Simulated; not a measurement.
## Piezoelectric tensor of InGaN$_{2}$ at 8 GPa (stress–strain coefficients)

Method: DFT LDA, scalar-relativistic, plane waves, PAW. Plane waves to 420 eV; Γ-centred k mesh 12×12×8; fixed occupations. No spin polarisation.

The cell, relaxed at 8 GPa:
```
CELL_PARAMETERS angstrom
3.26752 0.00000 0.00000
-1.63376 2.82976 0.00000
0.00000 0.00000 5.38934
ATOMIC_POSITIONS crystal
In 0.00000 0.00000 0.99503
Ga 0.66667 0.33333 0.49657
N 0.66667 0.33333 0.14773
N 0.00000 0.00000 0.60227
```

Other phases may be more stable at this pressure. The bands were filled as in an insulator; under compression the gap may have closed between mesh points.

Q: Give the relaxed-ion proper piezoelectric stress tensor e_iJ (C/m², Voigt columns xx yy zz yz xz xy).

A:
```
x    0.00  0.00  0.00  0.00  0.60  0.49
y    0.49 -0.49  0.00  0.60  0.00  0.00
z    0.58  0.58 -1.07  0.00  0.00  0.00
```
Signs follow the orientation of the cell as given.

Q: With the elastic constants (GPa, Voigt order)
```
297.8 149.2 135.4  -1.9   0.0   0.0
149.2 297.8 135.4   1.9   0.0   0.0
135.4 135.4 377.2   0.0   0.0   0.0
 -2.0   2.0   0.0  58.8   0.0   0.0
  0.0   0.0   0.0   0.0  58.8  -2.0
  0.0   0.0   0.0   0.0  -1.9  74.3
```
find the strain coefficients d = e·C⁻¹ (pC/N).

A:
```
x    0.0  0.0  0.0  0.0 10.4  6.8
y    3.4 -3.4  0.0 10.4  0.0  0.0
z    2.8  2.8 -4.8  0.0  0.0  0.0
```

Whether InGaN2 exists in this form wasn't checked.

Cost: 1 run of about 5.6 core-minutes, on AMD EPYC 9R45 (Zen 5) (shared hosts).